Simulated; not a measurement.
A relaxation computed with an electronic-structure code, from input to last step.

```yaml
crystal:
  lattice:
    - [6.0576697117, 0.0, 0.0]
    - [0.0, 6.7854139517, 0.0]
    - [0.0, 0.0, 3.2512115129]
  atoms:
    - { symbol: Sb, position: [0.1832840509, 0.3573886145, 0.0] }
    - { symbol: Sb, position: [0.8167159491, 0.6426113855, 0.0] }
    - { symbol: Sb, position: [0.6832840509, 0.1426113855, 0.5] }
    - { symbol: Sb, position: [0.3167159491, 0.8573886145, 0.5] }
    - { symbol: Ru, position: [0.0, 0.0, 0.0] }
    - { symbol: Ru, position: [0.5, 0.5, 0.5] }
basis:
  ecutwfc: 420
kpoints:
  mp_grid: { grid: [6, 6, 12] }
hamiltonian:
  xc: pbesol
scf:
  occupations: { method: gaussian, width: 0.1 }
output:
  forces: true
  stress: true
  eigenvalues: true
relax:
  adjacent_minimum: "off"
  f_tol: 0.01
  max_steps: 30
  cell: { stress_tol: 0.1, fix: [volume] }
```

```bash
dft run input.yaml --threads 2 --pin off --max-ram 5120MiB --backend cpu --events-out ev --progress --plain --runs-dir out
```

Computed with DFT PBEsol, scalar-relativistic, plane waves, PAW.

The volume is held at 1.06 times that of the relaxed cell.

Of 4 frames 3 are shown, positions in Å and forces in eV/Å; the SCF threshold varies from step to step. Steps run on the plane waves of an earlier cell, with a Pulay correction in the pressure. The basis is chosen afresh for the last frame, the zero of the energies, and at times for earlier ones too; energy and pressure step there, also at an unchanged geometry. The mark taken_back stands on steps that the optimiser undid.

```xyz
6
Lattice="6.0577 0.0000 0.0000 0.0000 6.7854 0.0000 0.0000 0.0000 3.2512" Properties=species:S:1:pos:R:3:forces:R:3 pbc="T T T" step=1 free_energy_over_end_meV_per_atom=0.33 pressure_GPa=-6.69
Sb    1.1103    2.4250    0.0000    0.0774    0.0172    0.0000
Sb    4.9474    4.3604    0.0000   -0.0774   -0.0172    0.0000
Sb    4.1391    0.9677    1.6256    0.0774   -0.0172    0.0000
Sb    1.9186    5.8177    1.6256   -0.0774    0.0172    0.0000
Ru    0.0000    0.0000    0.0000    0.0000    0.0000    0.0000
Ru    3.0288    3.3927    1.6256    0.0000    0.0000    0.0000
6
Lattice="6.0420 0.0000 0.0000 0.0000 6.7367 0.0000 0.0000 0.0000 3.2832" Properties=species:S:1:pos:R:3:forces:R:3 pbc="T T T" step=2 free_energy_over_end_meV_per_atom=1.78 pressure_GPa=-6.12 taken_back
Sb    1.1332    2.4123    0.0000   -0.1712   -0.0164    0.0000
Sb    4.9088    4.3244    0.0000    0.1712    0.0164    0.0000
Sb    4.1541    0.9561    1.6416   -0.1712    0.0164    0.0000
Sb    1.8878    5.7806    1.6416    0.1712   -0.0164    0.0000
Ru    0.0000    0.0000    0.0000    0.0000    0.0000    0.0000
Ru    3.0210    3.3684    1.6416    0.0000    0.0000    0.0000
6
Lattice="6.0447 0.0000 0.0000 0.0000 6.7758 0.0000 0.0000 0.0000 3.2628" Properties=species:S:1:pos:R:3:forces:R:3 pbc="T T T" step=4 free_energy_over_end_meV_per_atom=0.00 pressure_GPa=-6.51
Sb    1.1152    2.4227    0.0000    0.0025    0.0064    0.0000
Sb    4.9296    4.3531    0.0000   -0.0025   -0.0064    0.0000
Sb    4.1375    0.9652    1.6314    0.0025   -0.0064    0.0000
Sb    1.9072    5.8106    1.6314   -0.0025    0.0064    0.0000
Ru    0.0000    0.0000    0.0000    0.0000    0.0000    0.0000
Ru    3.0224    3.3879    1.6314    0.0000    0.0000    0.0000
```

The run took 2 min on 2 threads of Arm Neoverse V1, with other jobs on the host, peak memory 0.83 GiB.